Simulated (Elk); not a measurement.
## KCl (Sylvite) in Elk: the effect of functional

KCl (Sylvite):

```
K Cl
1.0
     0.00000    3.14647    3.14647
     3.14647    0.00000    3.14647
     3.14647    3.14647    0.00000
K Cl
1 1
Direct
  0.00000 0.00000 0.00000
  0.50000 0.50000 0.50000
```

Alike in all runs:

- Program: Elk 11.2.3 (patched build)
- Task: band structure
- Potentials or basis: APW+lo
- rgkmax: 8
- k mesh: 7 × 7 × 7
- Occupations: fermi-dirac, width 0.05 eV
- Spin: no spin polarisation

| functional | gap on the mesh (eV) |
| --- | --- |
| PBEsol | 5.05 |
| LDA | ? |
| TB-mBJ | 8.32 |

Problem. What does the run with functional LDA give?

Solution. gap on the mesh 4.75 eV.

Caveats: this is a model potential without an energy functional, so only levels have meaning (some runs).

Timing: 3 timed runs behind this (inputs of 2 atoms) took 7.3 to 24 s of wall time each, on 4 threads of Arm Neoverse V2. The hosts were shared with other jobs, which can slow a run.
